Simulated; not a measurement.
## Calculated coordination and ²H quadrupole coupling for Rb3H5Pt

Cell: a computed structure from the Materials Project (it need not be an observed phase), atoms as given.

Space group P4/mbm (No. 127); a = 7.7341, c = 5.9553 Å.

| site | Wyckoff | site symmetry | x | y | z |
| --- | --- | --- | --- | --- | --- |
| Rb1 | 2a | 4/m.. | 0.5000 | 0.5000 | 0.0000 |
| Rb3 | 4h | m.2m | 0.1838 | 0.6838 | 0.5000 |
| H7 | 2b | 4/m.. | 0.5000 | 0.5000 | 0.5000 |
| H9 | 8k | ..m | 0.6080 | 0.1080 | 0.8068 |
| Pt | 2d | m.mm | 0.5000 | 0.0000 | 0.0000 |

One atom of each set is listed.

Level of theory: DFT, PBE, plane waves and PAW, scalar-relativistic, 420 eV cutoff, Γ-centred 4×4×5 k-points, Fermi–Dirac smearing 0.05 eV.

Q(²H) = 2.858 mb.

(1) Order the H environments from the weakest to the strongest quadrupole coupling.
A. H9: 1 Pt at 1.65 Å; also 5 Rb at 2.92–3.35 Å
B. H7: 6 Rb at 2.83–2.98 Å

## Answers

(1) B (0.002 MHz, η = 0.00), A (0.090 MHz, η = 0.04).

An axis of threefold or higher order runs through H7, so V_zz lies along it and η is zero. At H9 V_zz points along its bond to Pt (within 1°).

Without spin–orbit coupling the gradients at and beside Pt can be off by some per cent, at some sites by more.

The run behind this (18 atoms in its input) took 31 s of wall time on one thread of Intel Xeon Platinum 8375C (Ice Lake). Launch command: `dft run input.yaml --threads 1 --pin off --max-ram 2560MiB --backend cpu --events-out ev --progress --plain --runs-dir out`. The host was shared, and the program was a development build.
